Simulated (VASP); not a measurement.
# CdS (P6_3mc) in VASP: a series of runs

One crystal, CdS, is run at these levels: PBEsol, HSE06, PBE0; tasks: band structure.

All numbers are computed with VASP 6.6.1; they aren't measurements. Logs are shortened: lines on timing, memory, paths and dates and some standing lists are left out, and cuts for length are marked.

**What was measured.**

“Isotope dependence of band-gap energy”, 2008, arxiv:0807.2152 quotes, for a bulk crystal of CdS: band gap 2.5809 ± 0.0002 eV.

The results are compared with them further down.

## (1) The structure

The structure is hexagonal, space group P6_3mc (No. 186). The conventional cell has a = 4.131 Å, b = 4.131 Å, c = 6.725 Å, α = 90.00°, β = 90.00°, γ = 120.00°. Around Cd (site symmetry 3m) lie 4 S at 2.53 Å. Around S (site symmetry 3m) lie 4 Cd at 2.53 Å.

## (2) Band structure, PBEsol

File INCAR:

```
ALGO = Normal
EDIFF = 1E-7
ENCUT = 520
GGA = PS
ISIF = 2
ISMEAR = 0
KPAR = 4
LASPH = True
LCHARG = False
LREAL = False
LWAVE = False
NBANDS = 26
NELM = 80
PREC = Accurate
SIGMA = 0.03
```

File KPOINTS:

```
k-points
0
Gamma
  6 6 3
```

File POSCAR:

```
CdS                                     
1.0
    4.1314642995     -0.0000000000      0.0000000000
   -2.0657321498      3.5779530424     -0.0000000000
   -0.0000000000      0.0000000000      6.7246185130
  Cd              S             
     2     2
Direct
     0.3333333300000021    0.6666666699999979    0.9993193371701267
     0.6666666699999979    0.3333333300000021    0.4993193371701266
     0.3333333300000021    0.6666666699999979    0.3756806628298734
     0.6666666699999979    0.3333333300000021    0.8756806628298733
```

File KPOINTS_OPT:

```
explicit points
6
Reciprocal
 0.0000000000  0.0000000000  0.0000000000 1
 0.0000000000  0.0000000000  0.5000000000 1
 0.3333333333  0.3333333333  0.5000000000 1
 0.3333333333  0.3333333333  0.0000000000 1
 0.5000000000  0.0000000000  0.5000000000 1
 0.5000000000  0.0000000000  0.0000000000 1
```

Potentials or basis: VASP PAW PBE potentials, release 64 (Cd, S).

Started as:

```console
$ cat potpaw_PBE.64/Cd/POTCAR potpaw_PBE.64/S/POTCAR > POTCAR
$ mpirun -np 4 vasp_std > vasp.out
```

OUTCAR:

```text
EDIFF = 1E-7
   ENCUT = 520
   GGA = PS
   ISIF = 2
   ISMEAR = 0
   LASPH = True
   LREAL = False
   NELM = 80
   PREC = Accurate

 ion  position               nearest neighbor table
   1  0.333  0.667  0.999-   4 2.53   4 2.53   4 2.53   3 2.53
   2  0.667  0.333  0.499-   3 2.53   3 2.53   3 2.53   4 2.53
   3  0.333  0.667  0.376-   2 2.53   2 2.53   2 2.53   1 2.53
   4  0.667  0.333  0.876-   1 2.53   1 2.53   1 2.53   2 2.53

  LATTYP: Found a hexagonal cell.
 ALAT       =     4.1314642995
 C/A-ratio  =     1.6276598381

  Lattice vectors:

 A1 = (   4.1314642995,   0.0000000000,   0.0000000000)
 A2 = (  -2.0657321498,   3.5779530424,   0.0000000000)
 A3 = (   0.0000000000,   0.0000000000,   6.7246185130)

Analysis of symmetry for initial positions (statically):
=====================================================================
 Subroutine PRICEL returns:
 Original cell was already a primitive cell.

 Routine SETGRP: Setting up the symmetry group for a
 hexagonal supercell.

 Subroutine GETGRP returns: Found 12 space group operations
 (whereof  6 operations were pure point group operations)
 out of a pool of 24 trial point group operations.

The static configuration has the point symmetry C_3v.
 The point group associated with its full space group is C_6v.

Analysis of symmetry for dynamics (positions and initial velocities):
=====================================================================
 Subroutine PRICEL returns:
 Original cell was already a primitive cell.

 Routine SETGRP: Setting up the symmetry group for a
 hexagonal supercell.

 Subroutine GETGRP returns: Found 12 space group operations
 (whereof  6 operations were pure point group operations)
 out of a pool of 24 trial point group operations.

The dynamic configuration has the point symmetry C_3v.
 The point group associated with its full space group is C_6v.

 Subroutine INISYM returns: Found 12 space group operations
 (whereof  6 operations are pure point group operations),
 and found     1 'primitive' translations

----------------------------------------------------------------------------------------

                                     Primitive cell

  volume of cell :      99.4046

  direct lattice vectors                    reciprocal lattice vectors
[... 79 lines left out ...]
   NELM   =     80;   NELMIN=  2; NELMDL= -5     # of ELM steps
   EDIFF  = 0.1E-06   stopping-criterion for ELM
   LREAL  =      F    real-space projection
   EDIFFG = 0.1E-05   stopping-criterion for IOM
   NSW    =      0    number of steps for IOM
   IBRION =     -1    ionic relax: 0-MD 1-quasi-New 2-CG
   NFREE  =      0    steps in history (QN), initial steepest desc. (CG)
   ISIF   =      2    stress and relaxation
   ISYM   =      2    0-nonsym 1-usesym 2-fastsym
   POTIM  = 0.5000    time-step for ionic-motion
   TEBEG  =    0.0;   TEEND  =   0.0 temperature during run
   PSTRESS=    0.0 pullay stress
   NELECT =      36.0000    total number of electrons
   NUPDOWN=      -1.0000    fix difference up-down
   EMIN   =  10.00;   EMAX   =-10.00  energy-range for DOS
   EFERMI =   0.00;   METHOD = LEGACY
   ISMEAR =     0;   SIGMA  =   0.03  broadening in eV -4-tet -1-fermi 0-gaus
   EFERMI_NEDOS =   21; number of points for ismear=-14 and -15
   IALGO  =     38    algorithm
   IMIX   =      4    mixing-type and parameters
     AMIX     =   0.40;   BMIX     =  1.00
     AMIX_MAG =   1.60;   BMIX_MAG =  1.00
  volume/ion in A,a.u.               =      24.85       167.70
  Fermi-wavevector in a.u.,A,eV,Ry     =   1.166918  2.205155 18.527012  1.361697
  Thomas-Fermi vector in A             =   2.303425
   LORBIT       =      0    0 simple, 1 ext, 2 COOP (PROOUT), +10 PAW based schemes
   GGA     = PS    functional components
   LHFCALC =     F    Hartree Fock is set to
   AEXX    =    0.0000 exact exchange contribution
   IVDW    =     0    specifies the selected vdW correction
   LEPSILON=     F    determine dielectric tensor
   LRPA    =     F    only Hartree local field effects (RPA)
 non-spin polarized calculation
 Gauss-broadening in eV      SIGMA  =   0.03
  energy-cutoff  :      520.00
  volume of cell :       99.40
 maximum number of plane-waves:      2719
 NGX is ok and might be reduce to    32
   NGX = 15   NGY = 15   NGZ = 25

 number of electron      35.9999995 magnetization

 Free energy of the ion-electron system (eV)
  ---------------------------------------------------
  ext. energy  EPLUGINS =         0.00000000
  ---------------------------------------------------
  free energy    TOTEN  =       -13.62941184 eV

  energy without entropy =      -13.62941184  energy(sigma->0) =      -13.62941184

 E-fermi :   1.3552     XC(G=0):  -9.3613

 val. band max:        1.1976013083   @ k =   0.0000   0.0000   0.0000
 cond. band min:       2.2799539854   @ k =   0.0000   0.0000   0.0000
 fundamental gap:      1.0823526771
 Fermi energy:         1.3551725809

 k-point     1 :       0.0000    0.0000    0.0000
  band No.  band energies     occupation
      1     -11.1801      2.00000
      2     -10.7362      2.00000
      3      -6.5071      2.00000
      4      -6.4991      2.00000
      5      -6.4991      2.00000
      6      -6.4139      2.00000
[... 395 lines left out ...]
     25      10.3732      0.00000
     26      10.7108      0.00000

------------------------ aborting loop because EDIFF is reached ----------------------------------------

  FORCE on cell =-STRESS in cart. coord.  units (eV):
  Direction    XX          YY          ZZ          XY          YZ          ZX
  --------------------------------------------------------------------------------------
  -------------------------------------------------------------------------------------
  Total        0.0247414      0.0247414      0.0215442     -0.0000000     -0.0000000     -0.0000000
  in kB        0.3987761      0.3987761      0.3472438     -0.0000000     -0.0000000     -0.0000000
  external PRESSURE =       0.3815987 kB  Pullay stress =       0.0000000 kB

 VOLUME and BASIS-vectors are now :
 -----------------------------------------------------------------------------
  energy-cutoff  :      520.00
  volume of cell :       99.40
      direct lattice vectors                 reciprocal lattice vectors
     4.131464300  0.000000000  0.000000000     0.242044933  0.139744707  0.000000000
    -2.065732150  3.577953042  0.000000000     0.000000000  0.279489414  0.000000000
     0.000000000  0.000000000  6.724618513     0.000000000  0.000000000  0.148707320

 POSITION                                       TOTAL-FORCE (eV/Angst)
 -----------------------------------------------------------------------------------
     -0.00000      2.38530      6.72004         0.000000      0.000000     -0.002296
      2.06573      1.19265      3.35773        -0.000000      0.000000     -0.002296
     -0.00000      2.38530      2.52631        -0.000000      0.000000      0.002296
      2.06573      1.19265      5.88862         0.000000     -0.000000      0.002296
 -----------------------------------------------------------------------------------
    total drift:                               -0.000015      0.000008     -0.001365

  FREE ENERGIE OF THE ION-ELECTRON SYSTEM (eV)
  ---------------------------------------------------
  free  energy   TOTEN  =       -13.6294118422 eV

  energy  without entropy=      -13.6294118422  energy(sigma->0) =      -13.62941184
```

stdout:

```text
POSCAR found type information on POSCAR CdS
 POSCAR found :  2 types and       4 ions
 scaLAPACK will be used
 -----------------------------------------------------------------------------
|                                                                             |
|                                                                             |
|     You enforced a specific xc type in the INCAR file but a different       |
|     I HOPE YOU KNOW WHAT YOU ARE DOING!                                     |
|                                                                             |
 -----------------------------------------------------------------------------

 LDA part: xc-table for (Slater+PW92), standard interpolation
 POSCAR, INCAR and KPOINTS ok, starting setup
 FFT: planning ... GRIDC
 FFT: planning ... GRID_SOFT
 FFT: planning ... GRID
 WAVECAR not read
 entering main loop
 Start KPOINTS_OPT (optional k-point list driver)
k-point batch [1-6\6]
```

Run time: 16 s. Hardware: 4 MPI ranks of Intel Xeon Platinum 8488C (Sapphire Rapids), shared host; peak memory 0.23 GiB.

Results:

```
Free energy             : -13.6294 eV
Pressure                : 0.0 GPa
Band gap on the k mesh  : 1.08 eV, direct
Band gap along the path : 1.08 eV, direct
```

Forces on the atoms (eV/Å):
```
Cd   0.000  0.000 -0.002
Cd   0.000  0.000 -0.002
S    0.000  0.000  0.002
S    0.000  0.000  0.002
```

Levels at points of the mesh, in eV from the valence-band top:
```
           k point  band 14  band 15  band 16  band 17  band 18  band 19  band 20  band 21  band 22  band 23
(0.00, 0.00, 0.00)    -0.77    -0.77    -0.05     0.00     0.00     1.08     2.68     6.38     6.38     6.68
(0.50, 0.00, 0.00)    -3.59    -2.71    -1.91    -1.33    -0.77     3.63     3.76     4.97     6.31     6.93
```

Caveat: the PAW data sets were made with another functional, which shifts forces and pressure a little.

## (3) Band structure, HSE06

POSCAR is that of step 2.

File INCAR.step1:

```
ALGO = Normal
EDIFF = 1E-5
ENCUT = 520
GGA = PE
ISIF = 2
ISMEAR = 0
KPAR = 4
LASPH = True
LCHARG = False
LREAL = False
LWAVE = True
NBANDS = 26
NELM = 80
PREC = Accurate
SIGMA = 0.03
```

File INCAR.step2:

```
ALGO = Normal
EDIFF = 1E-7
ENCUT = 520
GGA = PE
HFSCREEN = 0.2
ISIF = 2
ISMEAR = 0
ISTART = 1
KPAR = 4
LASPH = True
LCHARG = False
LHFCALC = True
LREAL = False
LWAVE = False
NBANDS = 26
NELM = 80
PREC = Accurate
PRECFOCK = Fast
SIGMA = 0.03
```

KPOINTS is that of step 2.

KPOINTS_OPT is that of step 2.

Potentials or basis: VASP PAW PBE potentials, release 64 (Cd, S).

Started as:

```console
$ cat potpaw_PBE.64/Cd/POTCAR potpaw_PBE.64/S/POTCAR > POTCAR
$ cp INCAR.step1 INCAR
$ mpirun -np 4 vasp_std > vasp.out
$ cp INCAR.step2 INCAR
$ mpirun -np 4 vasp_std > vasp.out
```

Wall time 27 min (4 MPI ranks of Intel Xeon Platinum 8488C (Sapphire Rapids), shared host); peak memory 0.39 GiB.

It converged, with:

| Property | Result |
| --- | --- |
| Free energy | -15.2753 eV |
| Pressure | 1.9 GPa |
| Largest force | 0.005 eV/Å |
| Band gap on the k mesh | 2.27 eV, direct |
| Band gap along the path | 2.27 eV, direct |

Forces on the atoms (eV/Å):
```
Cd   0.000  0.000 -0.005
Cd   0.000  0.000 -0.005
S    0.000  0.000  0.005
S    0.000  0.000  0.005
```

Levels at points of the mesh, in eV from the valence-band top:
```tsv
k point	band 15	band 16	band 17	band 18	band 19	band 20	band 21	band 22
(0.00, 0.00, 0.00)	-0.82	-0.05	0.00	0.00	2.27	3.91	7.66	7.66
(0.50, 0.00, 0.00)	-2.84	-2.02	-1.39	-0.81	4.89	4.94	6.10	7.72
```

Caveat: the PAW data sets were made with another functional, which shifts forces and pressure a little.

(Continued in part 2 of 2.)
